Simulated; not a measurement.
Method: DFT PBE, scalar-relativistic, plane waves, PAW. Settings: cutoff 420 eV, Γ-centred meshes spaced at most about 0.3 Å⁻¹, and about 0.25 Å⁻¹ or finer for metals (2π included), Gaussian smearing. No spin polarisation in the final relaxations.

These are static total energies at zero pressure.

Two forms of SnF3 were relaxed alike.

1.

```xyz
4
Lattice="3.7663 0.0000 0.0000 -1.8832 3.2617 0.0000 0.0000 0.0000 6.3871" Properties=species:S:1:pos:R:3 pbc="T T T"
Sn    0.0000    0.0000    3.1936
F     0.0000    2.1745    3.1936
F     1.8832    1.0872    1.9278
F     1.8832    1.0872    4.4593
```

2.

```xyz
4
Lattice="5.6350 0.0000 0.0000 -2.8175 4.8801 0.0000 0.0000 0.0000 3.2050" Properties=species:S:1:pos:R:3 pbc="T T T"
Sn    0.0000    0.0000    0.0000
F     4.1353    0.0000    1.6025
F    -2.0676    3.5813    1.6025
F     0.7499    1.2988    1.6025
```

Question: Which form is favoured at zero pressure, and by what margin per atom?

Answer: Cell 2 is lower, by 207 meV/atom. Cell 1 has space group P-6m2 (No. 187), 19.6 Å³/atom and no gap on its mesh; cell 2 has space group P-62m (No. 189), 22.0 Å³/atom and no gap. Counting F atoms around Sn (those within 1.25 times the shortest such distance or 1.15 times the sum of covalent radii; a plus sign parts nearer from farther groups), cell 1 has Sn 3+6 and cell 2 has Sn 6. In cell 1, Sn is surrounded by 3 F at 2.17 Å and 6 F at 2.52 Å; around F on a site of symmetry -6m2 lie 3 Sn at 2.17 Å and 6 F at 2.52 Å; around F on a site of symmetry 3m lie 3 Sn at 2.52 Å and 4 F at 2.52–2.53 Å. In cell 2, Sn is surrounded by 6 F at 2.19 Å; around F lie 2 Sn at 2.19 Å and 2 F at 2.60 Å. Both come from invented guesses. A third cell relaxed alike, in Fm-3m (a measured cell (COD)), lies 0.34 eV/atom below the lower of the two.

Weakly bound directions are ill-defined at this level, which has no dispersion term (P-6m2, P-62m), and this can change margins and order among such cells. In P-6m2, P-62m an odd number of electrons in the primitive cell allows no gap without spin; a larger cell or a magnetic state could open one. Cells relaxed within their symmetry can be saddle points.

Run times: 3 of the runs behind this (PBE cell relaxation; inputs of 4 to 8 atoms) took 12 s to 1.8 min of wall time each, on one thread of AMD EPYC 7R43 (Zen 3). Launch command: `dft run input.yaml --threads 1 --pin off --max-ram 2560MiB --backend cpu --events-out ev --progress --plain --runs-dir out`. The hosts were shared, so the times are rough. The program was a development build.
